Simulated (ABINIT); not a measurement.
# AlP (F-43m) in ABINIT: further runs

The runs below take AlP through band structure, equation of state, with TB-mBJ, LDA, PBEsol.

Everything below comes from runs of ABINIT 10.8.3 (patched build). Logs are shortened: lines on timing, memory, paths and dates and some standing lists are left out, and cuts for length are marked. The log counts tension as positive stress, the text compression.

**What was measured.**

From a printed reference work, data compilation, for a bulk crystal of AlP at 4.2 K: band gap 2.505 eV (indirect).

The results are compared with them further down.

### 1 The crystal as given

It takes space group F-43m (No. 216, cubic). Conventional cell: a = 5.451 Å, b = 5.451 Å, c = 5.451 Å, α = 90.00°, β = 90.00°, γ = 90.00°. P (site symmetry -43m) has 4 Al at 2.36 Å as nearest neighbours. Al (site symmetry -43m) is surrounded by 4 P at 2.36 Å.

### 2 Band structure, TB-mBJ

File run.abi:

```
# Datasets: ground state, then fixed potential
ndtset 2

# Pseudopotentials
pp_dirpath "./"
pseudos "P.LDA_PW-JTH.xml, Al.LDA_PW-JTH.xml"

# Structure
acell 3.8544390642 3.8544390642 3.8544390642 Angstrom
rprim
     0.0000000000     0.7071067812     0.7071067812
     0.7071067812     0.0000000000     0.7071067812
     0.7071067812     0.7071067812     0.0000000000
ntypat 2
znucl 15 13
natom 2
typat 1 2
xred
     0.7500000000     0.7500000000     0.7500000000
     0.0000000000     0.0000000000     0.0000000000

# Plane-wave basis
ecut 24.0
pawecutdg 46.0

# Exchange and correlation
ixc -208012
usekden 1
pawxcdev 0

# Bands and occupations
occopt 3
tsmear 0.05 eV

# SCF cycle
nstep 100
diemix 0.3
optforces 0
optstress 0

# Output
iomode 3
prtwf 0
prteig 0
prtebands 0
prtden1 1
prtkden1 1

# Dataset 1
kptopt1 1
ngkpt1 8 8 8
nshiftk1 1
shiftk1 0.0 0.0 0.0
nband1 8
tolvrs1 1.0e-7

# Dataset 2: bands along G-X-W-K-G-L-U-W-L-K
iscf2 -2
getden2 1
getkden2 1
nband2 14
nbdbuf2 4
tolwfr2 1.0e-11
kptopt2 -9
ndivsm2 8
prteig2 1
kptbounds2
     0.0000000000     0.0000000000     0.0000000000
     0.5000000000     0.0000000000     0.5000000000
     0.5000000000     0.2500000000     0.7500000000
     0.3750000000     0.3750000000     0.7500000000
     0.0000000000     0.0000000000     0.0000000000
     0.5000000000     0.5000000000     0.5000000000
     0.6250000000     0.2500000000     0.6250000000
     0.5000000000     0.2500000000     0.7500000000
     0.5000000000     0.5000000000     0.5000000000
     0.3750000000     0.3750000000     0.7500000000
```

Potentials or basis: JTH PAW LDA v2.0.

The run is started by

```sh
$ abinit run.abi > log 2>&1
```

run.abo:

```text
.Version 10.8.3 of ABINIT
 DATASET    1 : space group F-4 3 m (#216); Bravais cF (face-center cubic)
================================================================================
 Values of the parameters that define the memory need for DATASET  1.
     intxc =       0    ionmov =       0      iscf =       7    lmnmax =       8
     lnmax =       4     mgfft =      36  mpssoang =       2    mqgrid =    3001
     natom =       2  nloc_mem =       2    nspden =       1   nspinor =       1
    nsppol =       1      nsym =      24    n1xccc =       1    ntypat =       2
    occopt =       3   xclevel =       2
       mpw =        1543          nfft =       46656          nkpt =          29
 PAW method is used; the additional fine FFT grid is defined by:
   mgfftf=        48    nfftf =    110592
================================================================================
================================================================================

 DATASET    2 : space group F-4 3 m (#216); Bravais cF (face-center cubic)
================================================================================
 Values of the parameters that define the memory need for DATASET  2.
     intxc =       0    ionmov =       0      iscf =      -2    lmnmax =       8
     lnmax =       4     mgfft =      36  mpssoang =       2    mqgrid =    3001
     natom =       2  nloc_mem =       2    nspden =       1   nspinor =       1
    nsppol =       1      nsym =      24    n1xccc =       1    ntypat =       2
    occopt =       3   xclevel =       2
       mpw =        1554          nfft =       46656          nkpt =         139
 PAW method is used; the additional fine FFT grid is defined by:
   mgfftf=        48    nfftf =    110592
================================================================================
================================================================================

--------------------------------------------------------------------------------
------------- Echo of variables that govern the present computation ------------
--------------------------------------------------------------------------------
 -outvars: echo values of preprocessed input variables --------
            acell      7.2838342003E+00  7.2838342003E+00  7.2838342003E+00 Bohr
              amu      3.09737620E+01  2.69815390E+01
           diemix      3.00000000E-01
             ecut      2.40000000E+01 Hartree
           getden1          0
           getden2          1
          getkden1          0
          getkden2          1
             iscf1          7
             iscf2         -2
                       outvar_i_n : Printing only first  50 k-points.
              ixc     -208012
           jdtset        1    2
                       outvar_i_n : Printing only first  50 k-points.
           kptopt1          1
           kptopt2         -9
         kptrlatt        8    0    0      0    8    0      0    0    8
          kptrlen1     5.82706736E+01
          kptrlen2     3.00000000E+01
            natom           2
            nband1          8
            nband2         14
           nbdbuf1          0
           nbdbuf2          4
           ndtset           2
           ndivsm1          0
           ndivsm2          8
            ngfft          36      36      36
          ngfftdg          48      48      48
             nkpt1         29
             nkpt2        139
            nstep         100
             nsym          24
           ntypat           2
           occopt           3
        optforces           0
        optstress           0
        pawecutdg      4.60000000E+01 Hartree
         pawxcdev           0
        prtebands           0
           prteig1          0
           prteig2          1
          prtkden           1
            prtwf           0
            rprim      0.0000000000E+00  7.0710678120E-01  7.0710678120E-01
                       7.0710678120E-01  0.0000000000E+00  7.0710678120E-01
                       7.0710678120E-01  7.0710678120E-01  0.0000000000E+00
           shiftk1     0.00000000E+00  0.00000000E+00  0.00000000E+00
           shiftk2     5.00000000E-01  5.00000000E-01  5.00000000E-01
          spgroup         216
           tolvrs1     1.00000000E-07
           tolvrs2     0.00000000E+00
           tolwfr1     0.00000000E+00
[... 258 lines left out ...]
  6.7885E-01  6.7885E-01
 Non-SCF case, kpt    2 (  0.02174  0.00000  0.02174), residuals and eigenvalues=
  4.55E-12  1.42E-12  2.45E-12  2.58E-12  3.32E-12  2.75E-12  3.51E-12  5.95E-12
  3.23E-12  8.90E-12  3.46E-12  1.03E-11  1.20E-10  6.90E-11
 -2.2877E-01  1.8999E-01  1.9081E-01  1.9081E-01  3.5020E-01  3.7930E-01
  3.8104E-01  3.8104E-01  5.3910E-01  5.4186E-01  6.0044E-01  6.7941E-01
[... 809 lines left out ...]
  5.0729E-01  5.0949E-01  5.7231E-01  5.7437E-01  7.7444E-01  7.9917E-01
  8.0503E-01  8.6136E-01
 Non-SCF case, kpt  138 (  0.38393  0.38393  0.73214), residuals and eigenvalues=
  5.26E-12  4.57E-12  2.49E-12  1.82E-12  2.98E-12  5.79E-12  3.38E-12  6.24E-12
  5.84E-12  3.93E-12  2.56E-07  4.01E-06  2.05E-06  2.26E-04
 -1.4721E-01  1.3747E-02  7.0949E-02  1.3117E-01  3.1144E-01  4.1391E-01
  5.2087E-01  5.2398E-01  5.7173E-01  5.7185E-01  7.8269E-01  8.1008E-01
  8.1483E-01  8.5321E-01
 Non-SCF case, kpt  139 (  0.37500  0.37500  0.75000), residuals and eigenvalues=
  5.37E-12  1.83E-12  8.19E-12  1.26E-12  1.39E-12  7.36E-12  1.93E-12  3.29E-12
  6.86E-12  4.28E-12  6.38E-07  1.47E-06  2.44E-04  1.57E-05
 -1.4625E-01  1.2773E-02  7.2162E-02  1.2917E-01  3.0835E-01  4.0264E-01
  5.3109E-01  5.3522E-01  5.7361E-01  5.7592E-01  7.8003E-01  8.0691E-01
  8.3230E-01  8.4692E-01

Result for kinetic energy density :

--------------------------------------------------------------------------------
 Total kinetic energy density [Ha/Bohr^3]
)     Maximum=    2.6468E-01  at reduced coord.    0.7500    0.7500    0.7500
)     Minimum=    1.2279E-03  at reduced coord.    0.2500    0.2500    0.2500
   Integrated=    3.4365E+00
--------------------------------------------------------------------------------

--- !ResultsGS
iteration_state: {dtset: 2, }
comment   : Summary of ground state results
lattice_vectors:
- [  0.0000000,   5.1504486,   5.1504486, ]
- [  5.1504486,   0.0000000,   5.1504486, ]
- [  5.1504486,   5.1504486,   0.0000000, ]
lattice_lengths: [   7.28383,    7.28383,    7.28383, ]
lattice_angles: [ 60.000,  60.000,  60.000, ] # degrees, (23, 13, 12)
lattice_volume:   2.7325314E+02
convergence: {deltae:  0.000E+00, res2:  0.000E+00, residm:  9.978E-12, diffor:  0.000E+00, }
etotal    :  -6.06449729E+00
entropy   :   0.00000000E+00
fermie    :   2.35423454E-01
cartesian_stress_tensor: null
pressure_GPa: null
xred      :
- [  7.5000E-01,   7.5000E-01,   7.5000E-01,  P]
- [  0.0000E+00,   0.0000E+00,   0.0000E+00, Al]
cartesian_forces: null
force_length_stats: {min: null, max: null, mean: null, }
...

 Integrated electronic density in atomic spheres:
 ------------------------------------------------
 Atom  Sphere_radius  Integrated_density
    1        1.60765          1.57207591
    2        1.90363          0.74269909

================================================================================

 ----iterations are completed or convergence reached----

 Mean square residual over all n,k,spin=   39.875E-13; max=  99.775E-13
 reduced coordinates (array xred) for    2 atoms
       0.750000000000      0.750000000000      0.750000000000
       0.000000000000      0.000000000000      0.000000000000

 cartesian coordinates (angstrom) at end:
    1      4.08825000002700     4.08825000002700     4.08825000002700
    2      0.00000000000000     0.00000000000000     0.00000000000000
 length scales=  7.283834200338  7.283834200338  7.283834200338 bohr
              =  3.854439064200  3.854439064200  3.854439064200 angstroms
 Eigenvalues (hartree) for nkpt= 139  k points:
 kpt#   1, nband= 14, wtk=  1.00000, kpt=  0.0000  0.0000  0.0000 (reduced coord)
  -0.22903    0.19140    0.19140    0.19140    0.34868    0.38008    0.38008    0.38008
   0.54154    0.54154    0.59912    0.67885    0.67885    0.67885
 kpt#   2, nband= 14, wtk=  1.00000, kpt=  0.0217  0.0000  0.0217 (reduced coord)
  -0.22877    0.18999    0.19081    0.19081    0.35020    0.37930    0.38104    0.38104
   0.53910    0.54186    0.60044    0.67941    0.67941    0.68050
 kpt#   3, nband= 14, wtk=  1.00000, kpt=  0.0435  0.0000  0.0435 (reduced coord)
  -0.22801    0.18594    0.18909    0.18909    0.35457    0.37702    0.38389    0.38389
   0.53231    0.54285    0.60435    0.68109    0.68109    0.68500
 kpt#   4, nband= 14, wtk=  1.00000, kpt=  0.0652  0.0000  0.0652 (reduced coord)
  -0.22674    0.17965    0.18635    0.18635    0.36124    0.37343    0.38851    0.38851
   0.52242    0.54448    0.61073    0.68389    0.68389    0.69136
 kpt#   5, nband= 14, wtk=  1.00000, kpt=  0.0870  0.0000  0.0870 (reduced coord)
  -0.22497    0.17164    0.18276    0.18276    0.36840    0.36982    0.39472    0.39472
   0.51093    0.54676    0.61933    0.68780    0.68780    0.69868
 kpt#   6, nband= 14, wtk=  1.00000, kpt=  0.1087  0.0000  0.1087 (reduced coord)
  -0.22270    0.16239    0.17850    0.17850    0.36315    0.37839    0.40233    0.40233
[... 386 lines left out ...]
  -0.15305    0.01239    0.08161    0.13910    0.32431    0.43895    0.47774    0.48739
   0.57946    0.58381    0.73431    0.78225    0.78721    0.87699
 kpt# 136, nband= 14, wtk=  1.00000, kpt=  0.4018  0.4018  0.6964 (reduced coord)
  -0.15077    0.01375    0.07566    0.13618    0.31949    0.43446    0.49253    0.49580
   0.57520    0.57877    0.75561    0.79030    0.79685    0.87144
 kpt# 137, nband= 14, wtk=  1.00000, kpt=  0.3929  0.3929  0.7143 (reduced coord)
  -0.14877    0.01420    0.07205    0.13352    0.31517    0.42496    0.50729    0.50949
   0.57231    0.57437    0.77444    0.79917    0.80503    0.86136
 kpt# 138, nband= 14, wtk=  1.00000, kpt=  0.3839  0.3839  0.7321 (reduced coord)
  -0.14721    0.01375    0.07095    0.13117    0.31144    0.41391    0.52087    0.52398
   0.57173    0.57185    0.78269    0.81008    0.81483    0.85321
 kpt# 139, nband= 14, wtk=  1.00000, kpt=  0.3750  0.3750  0.7500 (reduced coord)
  -0.14625    0.01277    0.07216    0.12917    0.30835    0.40264    0.53109    0.53522
   0.57361    0.57592    0.78003    0.80691    0.83230    0.84692

== END DATASET(S) ==============================================================
================================================================================

 -outvars: echo values of variables after computation  --------
            acell      7.2838342003E+00  7.2838342003E+00  7.2838342003E+00 Bohr
           etotal1    -6.0644972921E+00
            fcart1     9.9999999999E+99  9.9999999999E+99  9.9999999999E+99
                       9.9999999999E+99  9.9999999999E+99  9.9999999999E+99
            rprim      0.0000000000E+00  7.0710678120E-01  7.0710678120E-01
                       7.0710678120E-01  0.0000000000E+00  7.0710678120E-01
                       7.0710678120E-01  7.0710678120E-01  0.0000000000E+00
           strten1     9.9999999999E+99  9.9999999999E+99  9.9999999999E+99
                       9.9999999999E+99  9.9999999999E+99  9.9999999999E+99
           xangst      4.0882500000E+00  4.0882500000E+00  4.0882500000E+00
                       0.0000000000E+00  0.0000000000E+00  0.0000000000E+00
             xred      7.5000000000E-01  7.5000000000E-01  7.5000000000E-01
                       0.0000000000E+00  0.0000000000E+00  0.0000000000E+00
 Calculation completed.
```

Wall time 3.7 min (1 thread of Intel Xeon 6975P-C (Granite Rapids), shared host); peak memory 0.18 GiB.

Results:

| Quantity | Value |
| --- | --- |
| Band gap on the k mesh | 2.38 eV, indirect (least direct gap 4.28 eV) |
| Band gap along the path | 2.38 eV, indirect (least direct gap 4.28 eV) |
| Valence electrons inside the program's atomic spheres | P 1.57; Al 0.74 |

Levels at the corners of the path, in eV from the valence-band top:
| point | band 1 | band 2 | band 3 | band 4 | band 5 | band 6 | band 7 | band 8 | band 9 |
| --- | --- | --- | --- | --- | --- | --- | --- | --- | --- |
| Γ | -11.44 | 0.00 | 0.00 | 0.00 | 4.28 | 5.13 | 5.13 | 5.13 | 9.53 |
| X | -9.16 | -5.13 | -2.06 | -2.06 | 2.38 | 3.14 | 12.19 | 12.19 | 12.69 |
| W | -9.11 | -4.76 | -3.02 | -2.65 | 5.00 | 6.63 | 6.67 | 7.18 | 12.48 |
| K | -9.19 | -4.86 | -3.24 | -1.69 | 3.18 | 5.75 | 9.24 | 9.36 | 10.40 |
| Γ | -11.44 | 0.00 | 0.00 | 0.00 | 4.28 | 5.13 | 5.13 | 5.13 | 9.53 |
| L | -9.80 | -5.32 | -0.76 | -0.76 | 3.56 | 5.48 | 5.48 | 9.29 | 12.14 |
| U | -9.19 | -4.86 | -3.24 | -1.69 | 3.18 | 5.75 | 9.24 | 9.36 | 10.40 |
| W | -9.11 | -4.76 | -3.02 | -2.65 | 5.00 | 6.63 | 6.67 | 7.18 | 12.48 |
| L | -9.80 | -5.32 | -0.76 | -0.76 | 3.56 | 5.48 | 5.48 | 9.29 | 12.14 |
| K | -9.19 | -4.86 | -3.24 | -1.69 | 3.18 | 5.75 | 9.24 | 9.36 | 10.40 |

Caveat: the constant c of TB-mBJ comes from the pseudo density here, which moves gaps by up to 0.3 eV between sets of potentials; the PAW data sets were made with another functional, which shifts forces and pressure a little.

(Part 1 of 3 ends here.)
